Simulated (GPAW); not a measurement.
Runs of GPAW 26.7.0 on Te2Mo. Symmetry: P6_3/mmc, No. 194, hexagonal system. Conventional cell: a = 3.518 Å, b = 3.518 Å, c = 13.974 Å, α = 90.00°, β = 90.00°, γ = 120.00°. Te (site symmetry 3m) has 3 Mo at 2.72 Å as nearest neighbours. Around Mo (site symmetry -6m2) lie 6 Te at 2.72 Å. 

```csv
task,level,potentials or basis,spin,cell,optimizer,fmax,max steps,band path,band points,gap on the mesh (eV),pressure (GPa),largest force (eV/Å)
relaxation of cell and atoms,PBE+D4,"GPAW PAW data sets (gpaw-data 1.2.1), pw",off,relaxed,BFGS,0.02 eV/Å,40,-,-,0.57,0.0,-
band structure,LDA,"PAW data sets generated in the run's folder for this functional, pw",off,as given,-,-,-,"GMKGALHA,LM,KH",60,0.68,-3.8,0.39
band structure,BP86,"PAW data sets generated in the run's folder for this functional, pw","SOC, no magnetisation",as given,-,-,-,"GMKGALHA,LM,KH",80,0.70,(b),0.09
relaxation of cell and atoms,BLYP+D3,"PAW data sets generated in the run's folder for this functional, pw",off,relaxed to 2 GPa,BFGS,0.01 eV/Å,60,-,-,(a),2.0,-
band structure,LDA,"the program's PAW data sets (release 1.2.1) made for this functional, pw","SOC, no magnetisation",as given,-,-,-,"GMKGALHA,LM,KH",80,0.66,-3.8,0.39
```

Alike in all rows: k mesh 5 × 5 × 2; cutoff (eV) 600; smearing fermi-dirac 0.05 eV.

Question: Estimate the missing entries.

Answer: (a) 0.63; (b) 3.1.

Caveats: spin-orbit coupling is left out, which moves the levels of the heavy elements (some runs); the real-space grid changes only in steps as the cell moves (some runs); an odd mesh through Γ misses points on the zone boundary, where band edges often lie (some runs); spin-orbit coupling was added after a scalar SCF, so levels and gaps hold it while energy, forces, pressure and moments don't (some runs); this program's spin-orbit splittings come out too wide for heavy elements (some runs).

A k mesh can miss the band edges, and rows without SOC leave out spin-orbit coupling on Mo, Te.

Wall time of the runs with 6 atoms in the input: LDA band structure (2 runs), 2.8 to 3.4 min each; BP86 band structure, 3.6 min; BLYP+D3 cell relaxation, 6.6 min; PBE+D4 cell relaxation, 7 min. They ran on one thread of Intel Xeon Platinum 8488C (Sapphire Rapids). Each time covers all that its run computed. The hosts were shared, so the times are rough.
